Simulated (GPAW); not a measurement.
Ti3Sn:

```xyz
4
Lattice="4.1569 0.0000 0.0000 0.0000 4.1569 0.0000 0.0000 0.0000 4.1569" Properties=species:S:1:pos:R:3 pbc="T T T"
Sn    0.0000    0.0000    0.0000
Ti    0.0000    2.0785    2.0785
Ti    2.0785    0.0000    2.0785
Ti    2.0785    2.0785    0.0000
```

Measurements of this composition are mostly on another form, of space group No. 194.

| Item | Value |
| --- | --- |
| Program | GPAW 26.7.0 |
| Task | relaxation of cell and atoms |
| Functional | PBEsol |
| Dispersion | D4 |
| Potentials or basis | PAW data sets generated in the run's folder for this functional |
| Cutoff | 600 eV |
| Basis | pw |
| k mesh | 7 × 7 × 7 |
| Occupations | fermi-dirac, width 0.05 eV |
| Spin | no spin polarisation |

At the start: pressure -5.5 GPa; volume 17.96 Å³/atom.

Q: How do energy, volume and symmetry change on relaxing?

A: Over 4 steps the energy falls by 11.3 meV/atom and the volume is 17.13 Å³/atom (-4.6 %); space group Pm-3m (No. 221, to 0.05 Å).

Step by step:
| step | energy change (eV) | largest force (eV/Å) | pressure (GPa) | volume (Å³) |
| --- | --- | --- | --- | --- |
| 1 | 0.0000 | 0.0000 | -5.54 | 71.83 |
| 2 | -0.0131 | 0.0000 | -4.83 | 71.36 |
| 3 | -0.0445 | 0.0000 | 0.25 | 68.37 |
| 4 | -0.0451 | 0.0000 | -0.01 | 68.51 |

Final structure:
```yaml
crystal:
  lattice:
    - [4.09190, 0.00000, 0.00000]
    - [0.00000, 4.09190, 0.00000]
    - [0.00000, 0.00000, 4.09190]
  atoms:
    - { symbol: Sn, position: [0.00000, 0.00000, 0.00000] }
    - { symbol: Ti, position: [0.00000, 0.50000, 0.50000] }
    - { symbol: Ti, position: [0.50000, 0.00000, 0.50000] }
    - { symbol: Ti, position: [0.50000, 0.50000, 0.00000] }
```

Caveat: the real-space grid changes only in steps as the cell moves; pairwise dispersion overbinds metals, which lowers pressure and volume.

The PBEsol+D4 cell relaxation behind this (4 atoms in its input) needed 2.5 min on one thread of Arm Neoverse V1. The host was shared with other jobs, which can slow a run.
